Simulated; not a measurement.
**MgSc: frozen-core PAW against all-electron methods**

```
Mg Sc
1.0
     3.59645    0.00000    0.00000
     0.00000    3.59645    0.00000
     0.00000    0.00000    3.59645
Mg Sc
1 1
Direct
  0.00000 0.00000 0.00000
  0.50000 0.50000 0.50000
```

Atoms are numbered in the order listed.

Structure from Materials Project entry mp-1174 (possibly hypothetical), not relaxed further.

Spin polarisation is left out, and whether a magnetic state lies lower isn't shown here.

All numbers are computed: DFT, r2SCAN, PAW with the program's default frozen-core files, scalar-relativistic; DFT, r2SCAN, all-electron PAW with datasets made for the crystal, scalar-relativistic; DFT, r2SCAN, all-electron LAPW, scalar-relativistic.

For PAW: a Γ-centred 11×11×11 k mesh, Fermi–Dirac smearing of 0.03 eV, cutoff 500 eV, no spin polarisation; the PAW files were made with PBE, and the program remakes their frozen cores for this functional. The crystal-made all-electron datasets (AE datasets) take a cutoff of 200 eV at this cell. LAPW targets a basis error of 1 meV/atom. The runs share mesh, smearing and spin set-up. Plane-wave (PAW) pressures include the program's estimate of the Pulay term.

Stress and pressure are positive in compression.

Levels count from the Fermi level.

```tsv
quantity	PAW	AE datasets	LAPW
pressure (GPa)	0.06	0.05	0.06
highest filled level at Γ (eV)	-0.083	-0.082	-0.082
lowest empty level at Γ (eV)	2.599	2.600	2.600
highest filled level at X (eV)	-3.287	-3.291	-3.291
lowest empty level at X (eV)	0.582	0.583	0.583
```

PAW's pressure differs from the LAPW value by about 0.01 GPa or less. Datasets made for the crystal and LAPW share parts of one code, so their agreement isn't an independent check.

Timing: 3 timed runs behind this (inputs of 2 atoms) took 13 to 17 s of wall time each, on one thread (processor not recorded). Launch command: `dft run input.yaml --threads 1 --pin off --max-ram 2048MiB --backend cpu --events-out ev --progress --plain --runs-dir out`. The program was a development build.
